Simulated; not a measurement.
## How much do the gradients of MgH12SO9 depend on the method?

Cell: a Materials Project structure (computed, not necessarily an observed phase).

```cif
data_MgH12SO9
_symmetry_space_group_name_H-M 'R3:H'
_symmetry_Int_Tables_number 146
_cell_length_a 8.8423
_cell_length_b 8.8423
_cell_length_c 9.1639
_cell_angle_alpha 90.000
_cell_angle_beta 90.000
_cell_angle_gamma 120.000
loop_
_atom_site_label
_atom_site_type_symbol
_atom_site_symmetry_multiplicity
_atom_site_Wyckoff_symbol
_atom_site_fract_x
_atom_site_fract_y
_atom_site_fract_z
Mg Mg 3 a 0.0000 0.0000 0.9909
H2 H 9 b 0.7348 0.6525 0.4496
H5 H 9 b 0.0228 0.1806 0.2430
H8 H 9 b 0.2380 0.3626 0.4953
H11 H 9 b 0.4470 0.4815 0.4982
S S 3 a 0.0000 0.0000 0.4953
O15 O 9 b 0.6655 0.5240 0.4703
O18 O 9 b 0.3371 0.4696 0.5377
O21 O 9 b 0.0494 0.1789 0.4240
```

One atom of each set is listed; the run and its k-mesh use a cell of 23 atoms with edges of 5.95, 5.95, 5.95 Å.

First run. Level of theory: DFT, PBE, plane waves and PAW, scalar-relativistic, 420 eV cutoff, Γ-centred 4×4×4 k-points, Fermi–Dirac smearing 0.02 eV.

```json
{"site": "Mg", "V_zz (10²¹ V/m²)": "-0.067", "η": "0.00"}
{"site": "H2", "V_zz (10²¹ V/m²)": "2.82", "η": "0.13"}
{"site": "H5", "V_zz (10²¹ V/m²)": "2.63", "η": "0.14"}
{"site": "H8", "V_zz (10²¹ V/m²)": "3.14", "η": "0.14"}
{"site": "H11", "V_zz (10²¹ V/m²)": "3.19", "η": "0.15"}
{"site": "S", "V_zz (10²¹ V/m²)": "-20.9", "η": "0.00"}
{"site": "O15", "V_zz (10²¹ V/m²)": "-11.48", "η": "0.78"}
{"site": "O18", "V_zz (10²¹ V/m²)": "-14.34", "η": "0.68"}
{"site": "O21", "V_zz (10²¹ V/m²)": "12.19", "η": "0.06"}
```

Second run. The same atoms and settings, except that the gradients are read without the response of the frozen cores to their surroundings (frozen_core: stored), which the first run includes.

Q: Given the first result, estimate the second.

A: 

| site | V_zz | η | change of V_zz |
| --- | --- | --- | --- |
| Mg | -0.064 | 0.00 | 0.00 |
| H2 | 2.82 | 0.13 | 0.00 |
| H5 | 2.63 | 0.14 | 0.00 |
| H8 | 3.14 | 0.14 | 0.00 |
| H11 | 3.19 | 0.15 | 0.00 |
| S | -20.7 | 0.00 | +0.19 |
| O15 | -11.79 | 0.78 | -0.31 |
| O18 | -14.73 | 0.68 | -0.39 |
| O21 | 12.54 | 0.06 | +0.35 |

The largest change of V_zz is on O18, from -14.34 to -14.73. In per cent, |V_zz| changes by 0 on H, -1 on S, +3 on O (all sites that start above 0.5).

The lattice is static: at room temperature water may turn and average the couplings of its hydrogen.

Timing: of two timed runs behind this (inputs of 23 atoms), the shorter took 23 s of wall time and the longer 25 s, on one thread of Arm Neoverse V2. Launch command: `dft run input.yaml --threads 1 --pin off --max-ram 2560MiB --backend cpu --events-out ev --progress --plain --runs-dir out`. The hosts were shared with other jobs. The program was a development build.
